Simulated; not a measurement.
Runs of the program on GeI2. The structure is trigonal, space group P-3m1 (No. 164). Conventional cell: a = 4.130 Å, b = 4.130 Å, c = 6.790 Å, α = 90.00°, β = 90.00°, γ = 120.00°. I (site symmetry 3m) has 3 Ge at 2.93 Å as nearest neighbours. Around Ge (site symmetry -3m) lie 6 I at 2.93 Å.

| level | gap on the mesh (eV) | pressure (GPa) | relaxed volume (Å³/atom) |
| --- | --- | --- | --- |
| PBEsol+D4 | 1.74 | 0.0 | 33.05 |
| LDA | 1.73 | 0.0 | (b) |
| PBEsol | (c) | 0.0 | 35.05 |
| PBEsol+D3(BJ) | (a) | 0.0 | 32.26 |
| BLYP | 2.13 | 0.0 | 58.76 |

Alike in all rows: task relaxation of cell and atoms; potentials or basis built-in PAW; no spin polarisation; cell relaxed; k mesh 8 × 8 × 4; cutoff (eV) 420; smearing fermi-dirac 0.05 eV.

Fill in the values left out.

(a) 1.67; (b) 32.97; (c) 1.87.

Caveats: the plane-wave basis is chosen anew once the cell has moved, so the energies of steps on either side of that aren't comparable; spin-orbit coupling is left out, which moves the levels of the heavy elements; the PAW data sets come from PBE, with cores solved anew for the run's functional, which leaves a small shift of forces and pressure; this functional lacks dispersion, which binds the layers, so the pressure and a relaxed spacing across them are unreliable (some runs); the volume moved by over 15 % (some runs); this functional lacks dispersion, which binds the layers, so the pressure and a relaxed spacing across them are unreliable, and here the layers came unbound (some runs).

A k mesh can miss the band edges, and the runs leave out spin-orbit coupling on Ge, I.

Runs at the PBE level aren't shown here.

Wall-clock times with 3 atoms in the input: PBEsol cell relaxation, 16 s; PBEsol+D4 cell relaxation, 18 s; LDA cell relaxation, 18 s; PBEsol+D3(BJ) cell relaxation, 21 s; BLYP cell relaxation, 1.8 min. They ran on 2 threads of Arm Neoverse V1. Launch command: `dft run input.yaml --threads 2 --pin off --max-ram 5632MiB --backend cpu --events-out ev --progress --plain --runs-dir out`. The times give a sense of scale, and aren't a controlled comparison. The hosts were shared, so the times are rough. The program was a development build.
